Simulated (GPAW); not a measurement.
Runs of GPAW 26.7.0 on NiPt. Symmetry: P4/mmm, No. 123, tetragonal system. The conventional cell has a = 2.710 Å, b = 2.710 Å, c = 3.578 Å, α = 90.00°, β = 90.00°, γ = 90.00°. Pt (site symmetry 4/mmm) has 8 Ni at 2.62 Å and 4 Pt at 2.71 Å as nearest neighbours. Ni (site symmetry 4/mmm) has 8 Pt at 2.62 Å and 4 Ni at 2.71 Å as nearest neighbours. The cell comes from a database or a generator and needn't be the stable form of this composition.

```csv
level,gap on the mesh (eV),pressure (GPa),moment (μB),relaxed volume (Å³/atom)
PBEsol+D3(BJ),none,-0.1,(c),12.56
PBEsol+D4,none,-0.1,0.94,12.73
PBEsol+D3(BJ)+ATM,none,0.0,(b),(a)
PBEsol+D3,none,-0.1,0.91,12.59
PBEsol,none,0.1,0.98,12.92
```

Alike in all rows: task relaxation of cell and atoms; potentials or basis PAW data sets generated in the run's folder for this functional, pw; spin collinear, ferromagnetic start; cell relaxed; k mesh 7 × 7 × 5; cutoff (eV) 600; smearing fermi-dirac 0.05 eV.

Question: Estimate the missing entries.

Answer: (a) 12.67; (b) 0.93; (c) 0.90.

Caveats: each step starts from the last one's moments, so a moment once lost doesn't come back; the stock nickel data set gives pressures a few GPa off other programs; the real-space grid changes only in steps as the cell moves; pairwise dispersion overbinds metals, which lowers pressure and volume (some runs).

A k mesh can miss the band edges, and the runs leave out spin-orbit coupling on Pt.

A gap of «none» marks a metal or a gap under the smearing width.

Cost: 5 timed runs behind this (inputs of 2 atoms) needed 2 to 3.1 min of wall time each (median 3 min), on one thread of Intel Xeon Platinum 8375C (Ice Lake). For example: PBEsol cell relaxation, 2 min; PBEsol+D4 cell relaxation, 2.9 min; PBEsol+D3(BJ) cell relaxation, 3 min; PBEsol+D3 cell relaxation, 3.1 min. The times give a sense of scale, and aren't a controlled comparison. The hosts were shared with other jobs.
